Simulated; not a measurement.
LaOF (started from an entry of an open crystallographic database), relaxed with r2SCAN, was run in a PAW code under altered settings. All numbers are computed, without spin polarisation but where a row says otherwise.

```xyz
6
Lattice="4.0766 0.0000 0.0000 0.0000 4.0766 0.0000 0.0000 0.0000 5.8250" Properties=species:S:1:pos:R:3 pbc="T T T"
La    0.0000    2.0383    4.1683
La    2.0383    0.0000    1.6567
O     0.0000    0.0000    2.9125
O     2.0383    2.0383    2.9125
F     0.0000    0.0000    0.0000
F     2.0383    2.0383    0.0000
```

The base run's other keys:
```yaml
kpoints:
  mp_grid: { grid: [4, 4, 4] }
hamiltonian:
  xc: pbe
scf:
  occupations: { method: fixed }
  n_extra_bands: 5
```

It takes 7 iterations with 1891 plane waves at 420 eV and 18 k points, and leaves a mean stress of +1.60 GPa. The gap over this mesh is 4.607 eV. It ran on 4 threads of Arm Neoverse N1, on a shared host.

Outcomes, with energy and stress as changes against the base:
```tsv
setting	outcome	ΔF (meV/atom)	Δ mean stress (GPa)	gap on the mesh (eV)	iterations	wall time
basis.ecutwfc: 900	converged	-4.4	0.00	4.607	7	6.7 s
kpoints.mp_grid.grid: [2, 2, 2]	converged	+28	+0.69	4.789	7	1.1 s
basis.ecutwfc: 600	converged	-3.7	0.00	4.607	7	4.2 s
scf.n_extra_bands: 0	converged	0.0	0.00	4.607	7	2.4 s
scf.occupations: cold 0.2	converged	0.0	0.00	4.607	7	2.5 s
scf.occupations: methfessel_paxton 0.2	converged	0.0	0.00	4.607	7	2.5 s
kpoints.mp_grid.grid: [5, 5, 5]	converged	-0.1	0.00	4.657	7	2.5 s
basis.ecutwfc: 500	converged	-3.2	+0.01	4.607	7	3 s
scf.convergence.dr2_threshold: 1e-12	converged	0.0	0.00	4.607	11	3.2 s
scf.occupations: cold 0.5	converged	0.0	0.00	4.607	7	2.5 s
scf.max_iter: 5	not converged	–	–	–	5	2 s
```
A dash marks a value that wasn't obtained or can't be compared. Stress is positive in compression. The base took 2.5 s.

- basis.ecutwfc: 900. 5917 plane waves in place of 1891. The free energy moves by -4.4 meV an atom, the mean stress by 0.00 GPa and the gap on the mesh by 0.000 eV (to 4.607). The base cutoff was converged to that degree.
- kpoints.mp_grid.grid: [2, 2, 2]. The free energy moves by +28 meV an atom, the mean stress by +0.69 GPa and the gap on the mesh by +0.181 eV (to 4.789). The gap changes mostly because other points are sampled; a mesh that misses a band edge overestimates it. The mesh is too coarse.
- basis.ecutwfc: 600. 3259 plane waves in place of 1891. The free energy moves by -3.7 meV an atom, the mean stress by 0.00 GPa and the gap on the mesh by 0.000 eV (to 4.607). The base cutoff was converged to that degree.
- kpoints.mp_grid.grid: [5, 5, 5]. The free energy moves by -0.1 meV an atom, the mean stress by 0.00 GPa and the gap on the mesh by +0.049 eV (to 4.657). The difference shows how far the base mesh is converged.
- scf.max_iter: 5. The calculation stopped without meeting its thresholds. It stopped after 5 iterations; the base needs 7. Nothing that it printed is a property of the solid. Error: did not converge after 5 iterations: dr2 = 7.51e-7 (threshold 1.00e-7), under the density mixer `msr1`, which `scf.mixing.algorithm: auto` chose by the deck's other keys (type `scf.mixing.algorithm: msr1` to keep it) […]

Within 1 meV an atom, 0.1 GPa and 0.005 eV of the base stay: scf.n_extra_bands: 0; scf.occupations: cold 0.2; scf.occupations: methfessel_paxton 0.2; scf.convergence.dr2_threshold: 1e-12; scf.occupations: cold 0.5.

Spin-orbit coupling is left out.
